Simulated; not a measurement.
Level of theory: DFT PBE, scalar-relativistic, plane waves, PAW.

Plane waves to 420 eV, a k mesh through Γ of 12×12×12 on the computed 4-atom cell and Gaussian smearing (0.10 eV); no spin polarisation.

```xyz
4
Lattice="2.3064 1.3316 6.7080 -2.3064 1.3316 6.7080 0.0000 -2.6631 6.7080" Properties=species:S:1:pos:R:3 pbc="T T T"
Ag    0.0000    0.0000    0.0000
Sb    0.0000    0.0000   10.0620
Te    0.0000    0.0000   15.0001
Te    0.0000    0.0000    5.1240
```

Problem. Is this geometry at equilibrium? Which atom feels the largest force?

Solution. It isn't. Atom 3 (Te) feels (0.00, 0.00, 0.10) eV/Å, 0.100 eV/Å in size, and symmetry-related atoms feel the same size.

Problem. Give all forces and the stress.

Solution.
| atom | Fx | Fy | Fz |
| --- | --- | --- | --- |
| Ag1 | 0.000 | 0.000 | 0.000 |
| Sb2 | 0.000 | 0.000 | 0.000 |
| Te3 | 0.000 | 0.000 | 0.100 |
| Te4 | 0.000 | 0.000 | -0.100 |
Stress (GPa, compression positive):
```
-4.29  0.00  0.00
 0.00 -4.29  0.00
 0.00  0.00 -1.81
```

Time and hardware: the PBE single point behind this (4 atoms in its input) took 1.7 min of wall time on one thread (processor not recorded). Launch command: `dft run input.yaml --threads 1 --pin off --max-ram 1331MiB --backend cpu --events-out ev --progress --plain --runs-dir out`. The program was a development build.
